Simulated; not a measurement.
Calculated ¹⁷O NMR of the central transition for K2SnH6O6

Cell: a computed structure from the Materials Project (it need not be an observed phase).

```cif
data_K2SnH6O6
_symmetry_space_group_name_H-M 'R-3:H'
_symmetry_Int_Tables_number 148
_cell_length_a 6.6802
_cell_length_b 6.6802
_cell_length_c 12.6936
_cell_angle_alpha 90.000
_cell_angle_beta 90.000
_cell_angle_gamma 120.000
loop_
_atom_site_label
_atom_site_type_symbol
_atom_site_symmetry_multiplicity
_atom_site_Wyckoff_symbol
_atom_site_fract_x
_atom_site_fract_y
_atom_site_fract_z
K K 6 c 0.0000 0.0000 0.2908
Sn Sn 3 a 0.0000 0.0000 0.0000
H H 18 f 0.3399 0.2295 0.4710
O O 18 f 0.3743 0.1278 0.4272
```

One atom of each set is listed; the run and its k-mesh use a cell of 15 atoms with edges of 5.73, 5.73, 5.73 Å.

Computed with an electronic-structure code: DFT, PBE, plane waves and PAW, scalar-relativistic, 420 eV cutoff, Γ-centred 4×4×4 k-points, Fermi–Dirac smearing 0.02 eV.

¹⁷O has I = 5/2 and Q = -25.58 mb (Pyykkö 2018); at 35.2 T its Larmor frequency is ν₀ = 203.3 MHz. Only the quadrupole interaction is simulated: positions count from each site's isotropic chemical shift, and J coupling is left out, as are shift anisotropy and dipolar coupling, which fast spinning averages.

Simulated pattern of one O site (fast magic-angle spinning, Gaussian broadening 0.2 kHz):

offset (kHz), height and a bar:
```
   -3.693          0 
   -3.567          2 #
   -3.441          9 ###
   -3.315         15 #####
   -3.189         17 #####
   -3.063         18 #####
   -2.937         19 ######
   -2.811         20 ######
   -2.685         21 ######
   -2.559         22 #######
   -2.433         24 #######
   -2.307         25 ########
   -2.181         28 ########
   -2.055         38 ###########
   -1.929         64 ###################
   -1.803         91 ###########################
   -1.677        100 ##############################
   -1.551         82 #########################
   -1.425         62 ###################
   -1.299         52 ################
   -1.173         46 ##############
   -1.047         41 ############
   -0.921         38 ###########
   -0.795         35 ##########
   -0.669         33 ##########
   -0.543         31 #########
   -0.417         29 #########
   -0.291         28 ########
   -0.165         26 ########
   -0.039         17 #####
    0.088          4 #
    0.214          0
```

(1) Which |C_Q| and η does the pattern imply?

Results:

(1) The pattern spans 3.50 kHz before broadening and its centre of gravity is at -1.58 kHz, which fixes P_Q; the places of the horns and steps fix η. That gives P_Q = 7.32 MHz, |C_Q| = 6.43 MHz and η = 0.94. The sign of C_Q can't be read from the pattern.

Without spin–orbit coupling (the program notes it for Sn) the gradients can shift by some per cent, and by up to a factor of two, as the program warns.

The run took 8.1 s of wall time (8.1 s of CPU time) and 0.57 GiB at its peak, on 1 thread of Intel Xeon Platinum 8488C (Sapphire Rapids) (x86_64; 2 cores open to the job, memory cap 2.5 GiB, no GPU), a shared host with a load of 0.2 a core.
